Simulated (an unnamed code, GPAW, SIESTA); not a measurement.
## TiPd2: 3 runs at one level of theory

```xyz
3
Lattice="-1.6374 1.6374 4.3882 1.6374 -1.6374 4.3882 1.6374 1.6374 -4.3882" Properties=species:S:1:pos:R:3 pbc="T T T"
Pd    0.0000    0.0000    3.0115
Pd    0.0000    0.0000    5.7650
Ti    0.0000    0.0000    0.0000
```

The cell comes from a database or a generator and needn't be the stable form of this composition.

Alike in all runs: task band structure; functional PBEsol; k mesh 8 × 8 × 8; occupations fermi-dirac, width 0.05 eV; no spin polarisation; no spin-orbit coupling. Pressure is positive in compression and, in plane waves, holds the error of the finite cutoff.

| program and potentials | plane-wave cutoff (eV) | notes | pressure (GPa) | largest force (eV/Å) |
| --- | --- | --- | --- | --- |
| unnamed code, all-electron LAPW, scalar-relativistic | - | - | -8.37 | 0.094 |
| GPAW, PAW data sets generated for this functional | 600 | 14.67 valence electrons an atom on average | -8.13 | 0.068 |
| SIESTA, files PseudoDojo sr-pbesol-0.4.1-standard, DZP (energy shift 0.003 Ry; two zetas on semicore shells) | - | atomic basis; 16 valence electrons an atom on average | -8.01 | 0.054 |

Force on atom 1 (Pd), eV/Å:

```tsv
program and potentials	x	y	z
unnamed code, all-electron LAPW, scalar-relativistic	0.000	0.000	0.094
GPAW, PAW data sets generated for this functional	0.000	0.000	0.068
SIESTA, files PseudoDojo sr-pbesol-0.4.1-standard, DZP (energy shift 0.003 Ry; two zetas on semicore shells)	0.000	0.000	-0.054
```

The pressure spans -8.37 (unnamed code, all-electron LAPW, scalar-relativistic) to -8.01 GPa (SIESTA, files PseudoDojo sr-pbesol-0.4.1-standard, DZP (energy shift 0.003 Ry; two zetas on semicore shells)), with all-electron results at -8.37. Rows in atomic bases carry the error of their basis and grid, which can be large. The k mesh is coarse, so the values compare programs but aren't converged.

The functional is the same throughout but for its coding, so the spread measures potentials, basis and numerics; runs on potential files found faulty are left out.

Wall times with 3 atoms in the input: PBEsol band structure in the unnamed code, 11 s on 2 threads of Intel Xeon 6975P-C (Granite Rapids). The hosts were shared, so the times are rough. The unnamed code was a development build.
